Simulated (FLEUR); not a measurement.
# MnIr (P4/mmm) in FLEUR: band structure with r2SCAN

Aim: the band structure of MnIr with r2SCAN.

All numbers are computed with FLEUR MaX-R8.1 (later development tree); they aren't measurements. Logs are shortened: lines on timing, memory, paths and dates and some standing lists are left out, and cuts for length are marked.

### 1 The crystal as given

The structure is tetragonal, space group P4/mmm (No. 123). Conventional cell: a = 2.726 Å, b = 2.726 Å, c = 3.643 Å, α = 90.00°, β = 90.00°, γ = 90.00°. Ir (site symmetry 4/mmm) is surrounded by 8 Mn at 2.65 Å and 4 Ir at 2.73 Å. Around Mn (site symmetry 4/mmm) lie 8 Ir at 2.65 Å and 4 Mn at 2.73 Å.

### 2 Band structure, r2SCAN, collinear spin, ferromagnetic start

Input file inp.xml:

```xml
<?xml version="1.0" encoding="UTF-8" standalone="no"?>
<fleurInput fleurInputVersion="0.39">
   <comment>
      MnIr                                                                                                
   </comment>
   <calculationSetup>
      <cutoffs Kmax="4.71" Gmax="14.6" GmaxXC="14.6" numbands="0"/>
      <scfLoop itmax="80" minDistance="0.0001" maxIterBroyd="30" imix="Anderson" alpha="0.05" precondParam="0.0" spinf="2.0" sdNocoIR="T"/>
      <coreElectrons ctail="F" frcor="F" kcrel="0" coretail_lmax="0"/>
      <xcFunctional name="LibXC" relativisticCorrections="F">
         <LibXCName exchange="mgga_x_r2scan" correlation="mgga_c_r2scan"/>
         <AuxGGA exchange="117" correlation="130"/>
      </xcFunctional>
      <magnetism jspins="2"/>
      <soc l_soc="F" theta="0.0" phi="0.0" spav="F"/>
      <expertModes spex="0" secvar="F"/>
      <geometryOptimization l_f="F" forcealpha="1.0" forcemix="BFGS" epsdisp="0.00001" epsforce="0.00001"/>
      <ldaU l_linMix="F" mixParam="0.05" spinf="1.0"/>
   </calculationSetup>
   <cell>
      <bzIntegration valenceElectrons="46.0" mode="hist" fermiSmearingEnergy="0.00183747">
         <kPointListSelection listName="default-1"/>
         <!-- k-points included here -->
         <xi:include xmlns:xi="http://www.w3.org/2001/XInclude" href="kpts.xml"> </xi:include>
      </bzIntegration>
[... 37 lines left out ...]
         </electronConfig>
         <energyParameters s="4" p="4" d="3" f="4"/>
         <lo type="SCLO" l="0" n="3" eDeriv="0"/>
         <lo type="SCLO" l="1" n="3" eDeriv="0"/>
         <lo type="SCLO" l="1" n="3" eDeriv="1"/>
         <lo type="SCLO" l="2" n="3" eDeriv="2"/>
         <lo type="SCLO" l="3" n="4" eDeriv="2"/>
      </species>
   </atomSpecies>
   <atomGroups>
      <atomGroup species="Iridium (I.600">
         <relPos label="                   1">.0000000000 .0000000000 .0000000000</relPos>
         <force calculate="T" relaxXYZ="TTT"/>
      </atomGroup>
      <atomGroup species="Manganese 4.001">
         <relPos label="                   2">1.000/2.000 1.000/2.000 1.000/2.000</relPos>
         <force calculate="T" relaxXYZ="TTT"/>
      </atomGroup>
   </atomGroups>
   <output dos="F" band="F" slice="F">
      <checks vchk="F" cdinf="F"/>
      <bandDOS minEnergy="-.5*Htr" maxEnergy="0.5*Htr" sigma="0.015" storeEVData="T"/>
      <vacuumDOS vacdos="F" integ="F" star="F" nstars="0" locx1="0.0" locy1="0.0" locx2="0.0" locy2="0.0" nstm="0" tworkf="0.0"/>
      <unfoldingBand unfoldBand="F" supercellX="1" supercellY="1" supercellZ="1"/>
      <plotting iplot="0" polar="F">
         <plot TwoD="T" vec1="  1.0  0.0  0.0" vec2="  0.0  1.0  0.0" vec3="  0.0  0.0  1.0" zero="  0.0  0.0  0.0" file="plot"/>
      </plotting>
      <chargeDensitySlicing numkpt="0" minEigenval="0.0" maxEigenval="0.0" nnne="0" pallst="F"/>
      <specialOutput eonly="F"/>
      <moessbauerParams electricFieldGradient="T" isomerShift="T" coreHyperfine="T" valenceHyperfine="T"/>
      <magneticCircularDichroism mcd="F" energyLo="-10.0" energyUp="0.0"/>
   </output>
  <!-- We include the file relax.xml here to enable relaxations (see documentation) -->
  <xi:include xmlns:xi="http://www.w3.org/2001/XInclude" href="relax.xml"> <xi:fallback/> </xi:include>
</fleurInput>
```

Input file crystal.txt:

```
MnIr
&input cartesian=F /
2.7258966415  0.0000000000  0.0000000000
0.0000000000  2.7258966415  0.0000000000
0.0000000000  0.0000000000  3.6430000000
1.8897261246
1.0 1.0 1.0

2
77 0.0000000000  0.0000000000  0.0000000000 : 0.600
25 0.5000000000  0.5000000000  0.5000000000 : 4.001

&kpt div1=10 div2=10 div3=7 gamma=T /
```

Input file inp.xml (bands):

```
<?xml version="1.0" encoding="UTF-8" standalone="no"?>
<fleurInput fleurInputVersion="0.39">
   <comment>
      MnIr                                                                                                
   </comment>
   <calculationSetup>
      <cutoffs Kmax="4.71" Gmax="14.6" GmaxXC="14.6" numbands="0"/>
      <scfLoop itmax="80" minDistance="0.0001" maxIterBroyd="30" imix="Anderson" alpha="0.05" precondParam="0.0" spinf="2.0" sdNocoIR="T"/>
      <coreElectrons ctail="F" frcor="F" kcrel="0" coretail_lmax="0"/>
      <xcFunctional name="LibXC" relativisticCorrections="F">
         <LibXCName exchange="mgga_x_r2scan" correlation="mgga_c_r2scan"/>
         <AuxGGA exchange="117" correlation="130"/>
      </xcFunctional>
      <magnetism jspins="2"/>
      <soc l_soc="F" theta="0.0" phi="0.0" spav="F"/>
      <expertModes spex="0" secvar="F"/>
      <geometryOptimization l_f="F" forcealpha="1.0" forcemix="BFGS" epsdisp="0.00001" epsforce="0.00001"/>
      <ldaU l_linMix="F" mixParam="0.05" spinf="1.0"/>
   </calculationSetup>
   <cell>
      <bzIntegration valenceElectrons="46.0" mode="hist" fermiSmearingEnergy="0.00183747">
         <kPointListSelection listName="path-1"/>
         <!-- k-points included here -->
         <xi:include xmlns:xi="http://www.w3.org/2001/XInclude" href="kpts.xml"> </xi:include>
      </bzIntegration>
      <!-- symmetry operations included here -->
[... 36 lines left out ...]
         </electronConfig>
         <energyParameters s="4" p="4" d="3" f="4"/>
         <lo type="SCLO" l="0" n="3" eDeriv="0"/>
         <lo type="SCLO" l="1" n="3" eDeriv="0"/>
         <lo type="SCLO" l="1" n="3" eDeriv="1"/>
         <lo type="SCLO" l="2" n="3" eDeriv="2"/>
         <lo type="SCLO" l="3" n="4" eDeriv="2"/>
      </species>
   </atomSpecies>
   <atomGroups>
      <atomGroup species="Iridium (I.600">
         <relPos label="                   1">.0000000000 .0000000000 .0000000000</relPos>
         <force calculate="T" relaxXYZ="TTT"/>
      </atomGroup>
      <atomGroup species="Manganese 4.001">
         <relPos label="                   2">1.000/2.000 1.000/2.000 1.000/2.000</relPos>
         <force calculate="T" relaxXYZ="TTT"/>
      </atomGroup>
   </atomGroups>
   <output dos="F" band="T" slice="F">
      <checks vchk="F" cdinf="F"/>
      <bandDOS minEnergy="-.5*Htr" maxEnergy="0.5*Htr" sigma="0.015" storeEVData="T"/>
      <vacuumDOS vacdos="F" integ="F" star="F" nstars="0" locx1="0.0" locy1="0.0" locx2="0.0" locy2="0.0" nstm="0" tworkf="0.0"/>
      <unfoldingBand unfoldBand="F" supercellX="1" supercellY="1" supercellZ="1"/>
      <plotting iplot="0" polar="F">
         <plot TwoD="T" vec1="  1.0  0.0  0.0" vec2="  0.0  1.0  0.0" vec3="  0.0  0.0  1.0" zero="  0.0  0.0  0.0" file="plot"/>
      </plotting>
      <chargeDensitySlicing numkpt="0" minEigenval="0.0" maxEigenval="0.0" nnne="0" pallst="F"/>
      <specialOutput eonly="F"/>
      <moessbauerParams electricFieldGradient="T" isomerShift="T" coreHyperfine="T" valenceHyperfine="T"/>
      <magneticCircularDichroism mcd="F" energyLo="-10.0" energyUp="0.0"/>
   </output>
  <!-- We include the file relax.xml here to enable relaxations (see documentation) -->
  <xi:include xmlns:xi="http://www.w3.org/2001/XInclude" href="relax.xml"> <xi:fallback/> </xi:include>
</fleurInput>
```

Potentials or basis: all-electron, FLAPW.

Run with:

```sh
inpgen -f crystal.txt -profile fastHighL
# inp.xml edited to the form shown
fleur_MPI
fleur_MPI   # second run, on inp.xml (bands)
```

The log of the run:

```text
Welcome to FLEUR        (www.flapw.de)
      MaX-Release 8.1          (www.max-centre.eu)
 func_ids         498         497         498         497
 MetaGGA potential functional detected - V_tau will be computed
 Auxiliary Potential for radial basis: exchange=         117  correlation=         130
The functional 'Re-regularized SCAN exchange by Furness et al' is an exchange functional, it belongs to the 'MGGA' family and is defined in the reference(s):
[1] J. W. Furness, A. D. Kaplan, J. Ning, J. P. Perdew, and J. Sun.,  J. Phys. Chem. Lett. 11, 8208-8215 (2020)
[2] J. W. Furness, A. D. Kaplan, J. Ning, J. P. Perdew, and J. Sun.,  J. Phys. Chem. Lett. 11, 9248-9248 (2020)
The functional 'Re-regularized SCAN correlation by Furness et al' is a correlation functional, it belongs to the 'MGGA' family and is defined in the reference(s):
[1] J. W. Furness, A. D. Kaplan, J. Ning, J. P. Perdew, and J. Sun.,  J. Phys. Chem. Lett. 11, 8208-8215 (2020)
[2] J. W. Furness, A. D. Kaplan, J. Ning, J. P. Perdew, and J. Sun.,  J. Phys. Chem. Lett. 11, 9248-9248 (2020)
 Using same functional for VXC and EXC

 ========== k-point set info ==========
 Selected k-point list: default-1
 k-point list type: mesh
 10 x 10 x 7
 Number of k points: 84

 ------------Calculation Setup---------------------------
 Number of MPI-tasks      :            1
 Number of PE/node        :            1
 Number of OMP-threads    :            1
 Most efficient MPI parallelization for:
           1           2           3           4           6           7          12          14          21          28          42          84
 Additional eigenvalue parallelization possible
 Number of basis functions:          430
 Approximate size of matrices (H+S) per k-point:         0.003 GB
 --------------------------------------------------------
The functional 'Hammer, Hansen, and Norskov' is an exchange functional, it belongs to the 'GGA' family and is defined in the reference(s):
[1] B. Hammer, L. B. Hansen, and J. K. Nørskov.,  Phys. Rev. B 59, 7413 (1999)
The functional 'Perdew, Burke & Ernzerhof' is a correlation functional, it belongs to the 'GGA' family and is defined in the reference(s):
[1] J. P. Perdew, K. Burke, and M. Ernzerhof.,  Phys. Rev. Lett. 77, 3865 (1996)
[2] J. P. Perdew, K. Burke, and M. Ernzerhof.,  Phys. Rev. Lett. 78, 1396 (1997)
 Using same functional for VXC and EXC
 Using auxiliary GGA potential for the first iteration of MetaGGA calculation.
 Reset of history
 Reset of history
 Iteration:     1   Distance:      65.56706069 me/bohr^3
The functional 'Hammer, Hansen, and Norskov' is an exchange functional, it belongs to the 'GGA' family and is defined in the reference(s):
[1] B. Hammer, L. B. Hansen, and J. K. Nørskov.,  Phys. Rev. B 59, 7413 (1999)
The functional 'Perdew, Burke & Ernzerhof' is a correlation functional, it belongs to the 'GGA' family and is defined in the reference(s):
[1] J. P. Perdew, K. Burke, and M. Ernzerhof.,  Phys. Rev. Lett. 77, 3865 (1996)
[2] J. P. Perdew, K. Burke, and M. Ernzerhof.,  Phys. Rev. Lett. 78, 1396 (1997)
 Using same functional for VXC and EXC
 Iteration:     2   Distance:      62.07715675 me/bohr^3
The functional 'Hammer, Hansen, and Norskov' is an exchange functional, it belongs to the 'GGA' family and is defined in the reference(s):
[1] B. Hammer, L. B. Hansen, and J. K. Nørskov.,  Phys. Rev. B 59, 7413 (1999)
The functional 'Perdew, Burke & Ernzerhof' is a correlation functional, it belongs to the 'GGA' family and is defined in the reference(s):
[1] J. P. Perdew, K. Burke, and M. Ernzerhof.,  Phys. Rev. Lett. 77, 3865 (1996)
[2] J. P. Perdew, K. Burke, and M. Ernzerhof.,  Phys. Rev. Lett. 78, 1396 (1997)
 Using same functional for VXC and EXC
 Iteration:     3   Distance:      58.71601727 me/bohr^3
The functional 'Hammer, Hansen, and Norskov' is an exchange functional, it belongs to the 'GGA' family and is defined in the reference(s):
[1] B. Hammer, L. B. Hansen, and J. K. Nørskov.,  Phys. Rev. B 59, 7413 (1999)
The functional 'Perdew, Burke & Ernzerhof' is a correlation functional, it belongs to the 'GGA' family and is defined in the reference(s):
[1] J. P. Perdew, K. Burke, and M. Ernzerhof.,  Phys. Rev. Lett. 77, 3865 (1996)
[2] J. P. Perdew, K. Burke, and M. Ernzerhof.,  Phys. Rev. Lett. 78, 1396 (1997)
 Using same functional for VXC and EXC
 Iteration:     4   Distance:      26.10463097 me/bohr^3
The functional 'Hammer, Hansen, and Norskov' is an exchange functional, it belongs to the 'GGA' family and is defined in the reference(s):
[1] B. Hammer, L. B. Hansen, and J. K. Nørskov.,  Phys. Rev. B 59, 7413 (1999)
The functional 'Perdew, Burke & Ernzerhof' is a correlation functional, it belongs to the 'GGA' family and is defined in the reference(s):
[1] J. P. Perdew, K. Burke, and M. Ernzerhof.,  Phys. Rev. Lett. 77, 3865 (1996)
[2] J. P. Perdew, K. Burke, and M. Ernzerhof.,  Phys. Rev. Lett. 78, 1396 (1997)
 Using same functional for VXC and EXC
 Iteration:     5   Distance:       4.89533756 me/bohr^3
The functional 'Hammer, Hansen, and Norskov' is an exchange functional, it belongs to the 'GGA' family and is defined in the reference(s):
[1] B. Hammer, L. B. Hansen, and J. K. Nørskov.,  Phys. Rev. B 59, 7413 (1999)
The functional 'Perdew, Burke & Ernzerhof' is a correlation functional, it belongs to the 'GGA' family and is defined in the reference(s):
[1] J. P. Perdew, K. Burke, and M. Ernzerhof.,  Phys. Rev. Lett. 77, 3865 (1996)
[2] J. P. Perdew, K. Burke, and M. Ernzerhof.,  Phys. Rev. Lett. 78, 1396 (1997)
 Using same functional for VXC and EXC
 Iteration:     6   Distance:       2.68472951 me/bohr^3
The functional 'Hammer, Hansen, and Norskov' is an exchange functional, it belongs to the 'GGA' family and is defined in the reference(s):
[1] B. Hammer, L. B. Hansen, and J. K. Nørskov.,  Phys. Rev. B 59, 7413 (1999)
The functional 'Perdew, Burke & Ernzerhof' is a correlation functional, it belongs to the 'GGA' family and is defined in the reference(s):
[1] J. P. Perdew, K. Burke, and M. Ernzerhof.,  Phys. Rev. Lett. 77, 3865 (1996)
[2] J. P. Perdew, K. Burke, and M. Ernzerhof.,  Phys. Rev. Lett. 78, 1396 (1997)
 Using same functional for VXC and EXC
[... 89 lines left out ...]
[2] J. P. Perdew, K. Burke, and M. Ernzerhof.,  Phys. Rev. Lett. 78, 1396 (1997)
 Using same functional for VXC and EXC
 Iteration:    20   Distance:       0.00156930 me/bohr^3
The functional 'Hammer, Hansen, and Norskov' is an exchange functional, it belongs to the 'GGA' family and is defined in the reference(s):
[1] B. Hammer, L. B. Hansen, and J. K. Nørskov.,  Phys. Rev. B 59, 7413 (1999)
The functional 'Perdew, Burke & Ernzerhof' is a correlation functional, it belongs to the 'GGA' family and is defined in the reference(s):
[1] J. P. Perdew, K. Burke, and M. Ernzerhof.,  Phys. Rev. Lett. 77, 3865 (1996)
[2] J. P. Perdew, K. Burke, and M. Ernzerhof.,  Phys. Rev. Lett. 78, 1396 (1997)
 Using same functional for VXC and EXC
 Iteration:    21   Distance:       0.00079926 me/bohr^3
The functional 'Hammer, Hansen, and Norskov' is an exchange functional, it belongs to the 'GGA' family and is defined in the reference(s):
[1] B. Hammer, L. B. Hansen, and J. K. Nørskov.,  Phys. Rev. B 59, 7413 (1999)
The functional 'Perdew, Burke & Ernzerhof' is a correlation functional, it belongs to the 'GGA' family and is defined in the reference(s):
[1] J. P. Perdew, K. Burke, and M. Ernzerhof.,  Phys. Rev. Lett. 77, 3865 (1996)
[2] J. P. Perdew, K. Burke, and M. Ernzerhof.,  Phys. Rev. Lett. 78, 1396 (1997)
 Using same functional for VXC and EXC
 Iteration:    22   Distance:       0.00021101 me/bohr^3
The functional 'Hammer, Hansen, and Norskov' is an exchange functional, it belongs to the 'GGA' family and is defined in the reference(s):
[1] B. Hammer, L. B. Hansen, and J. K. Nørskov.,  Phys. Rev. B 59, 7413 (1999)
The functional 'Perdew, Burke & Ernzerhof' is a correlation functional, it belongs to the 'GGA' family and is defined in the reference(s):
[1] J. P. Perdew, K. Burke, and M. Ernzerhof.,  Phys. Rev. Lett. 77, 3865 (1996)
[2] J. P. Perdew, K. Burke, and M. Ernzerhof.,  Phys. Rev. Lett. 78, 1396 (1997)
 Using same functional for VXC and EXC
 Iteration:    23   Distance:       0.00026008 me/bohr^3
The functional 'Hammer, Hansen, and Norskov' is an exchange functional, it belongs to the 'GGA' family and is defined in the reference(s):
[1] B. Hammer, L. B. Hansen, and J. K. Nørskov.,  Phys. Rev. B 59, 7413 (1999)
The functional 'Perdew, Burke & Ernzerhof' is a correlation functional, it belongs to the 'GGA' family and is defined in the reference(s):
[1] J. P. Perdew, K. Burke, and M. Ernzerhof.,  Phys. Rev. Lett. 77, 3865 (1996)
[2] J. P. Perdew, K. Burke, and M. Ernzerhof.,  Phys. Rev. Lett. 78, 1396 (1997)
 Using same functional for VXC and EXC
 Iteration:    24   Distance:       0.00004046 me/bohr^3

 ********************************************************************
 Run finished successfully
 Stop message:
   all done
 ********************************************************************
```

Wall time 4.8 min (1 thread of Arm Neoverse V2, shared host); peak memory 0.18 GiB.

Results:

| Item | Value |
| --- | --- |
| Free energy | -517434.4863 eV |
| Band gap along the path | none (metal or under the smearing width) |
| Net moment | 3.20 μB per cell |
| Site moments | Ir -0.20; Mn +3.32 μB |
| Valence electrons inside the program's atomic spheres | Ir 29.14; Mn 13.08 (radii Ir 2.39, Mn 2.08 bohr) |

Levels at the corners of the path, in eV from the Fermi level:
Spin up:
```csv
point,band 22,band 23,band 24,band 25,band 26,band 27
Γ,-2.07,-1.58,0.72,0.74,0.74,2.95
X,-2.67,-2.01,-1.87,-0.54,0.20,3.41
M,0.32,0.55,0.55,1.62,1.62,2.04
Γ,-2.07,-1.58,0.72,0.74,0.74,2.95
Z,-2.23,-2.01,-1.84,-1.26,-1.26,0.41
R,-1.32,-0.67,-0.30,0.11,0.61,0.65
A,-2.51,-1.45,-0.84,2.05,7.81,7.81
Z,-2.23,-2.01,-1.84,-1.26,-1.26,0.41
X,-2.67,-2.01,-1.87,-0.54,0.20,3.41
R,-1.32,-0.67,-0.30,0.11,0.61,0.65
M,0.32,0.55,0.55,1.62,1.62,2.04
A,-2.51,-1.45,-0.84,2.05,7.81,7.81
```
Spin down:
| point | band 19 | band 20 | band 21 | band 22 | band 23 | band 24 | band 25 | band 26 |
| --- | --- | --- | --- | --- | --- | --- | --- | --- |
| Γ | -2.03 | -2.03 | -0.15 | 0.75 | 2.39 | 3.05 | 3.06 | 3.14 |
| X | -3.32 | -2.17 | -0.83 | -0.63 | 0.32 | 1.48 | 1.84 | 3.60 |
| M | -5.19 | 1.86 | 1.86 | 2.19 | 2.58 | 3.29 | 3.29 | 3.63 |
| Γ | -2.03 | -2.03 | -0.15 | 0.75 | 2.39 | 3.05 | 3.06 | 3.14 |
| Z | -1.97 | -1.52 | -1.52 | -0.22 | 0.10 | 1.46 | 1.46 | 1.78 |
| R | -2.25 | -2.01 | -0.55 | -0.26 | 1.16 | 2.14 | 2.94 | 3.07 |
| A | -1.87 | -1.01 | -1.01 | -0.75 | 2.20 | 2.55 | 3.85 | 8.77 |
| Z | -1.97 | -1.52 | -1.52 | -0.22 | 0.10 | 1.46 | 1.46 | 1.78 |
| X | -3.32 | -2.17 | -0.83 | -0.63 | 0.32 | 1.48 | 1.84 | 3.60 |
| R | -2.25 | -2.01 | -0.55 | -0.26 | 1.16 | 2.14 | 2.94 | 3.07 |
| M | -5.19 | 1.86 | 1.86 | 2.19 | 2.58 | 3.29 | 3.29 | 3.63 |
| A | -1.87 | -1.01 | -1.01 | -0.75 | 2.20 | 2.55 | 3.85 | 8.77 |

Core levels (eV from the Fermi level):
```csv
atom,levels
1 Ir,"1s1/2 -76018.8, 2s1/2 -13283.5, 2p1/2 -12721.7, 2p3/2 -11094.0, 3s1/2 -3102.3, 3p1/2 -2851.2, 3p3/2 -2494.7, 4s1/2 -657.2, 3d3/2 -2076.7, 3d5/2 -1999.6, 4p1/2 -551.3, 4p3/2 -467.1, 4d3/2 -293.8, 4d5/2 -278.2"
2 Mn,"1s1/2 -6422.6, 2s1/2 -738.1, 2p1/2 -630.9, 2p3/2 -620.4"
```

Caveat: the meta-GGA is that of a development version, with a GGA for the radial functions and cores and without core tails; spin-orbit coupling is left out, which moves the levels of the heavy elements.
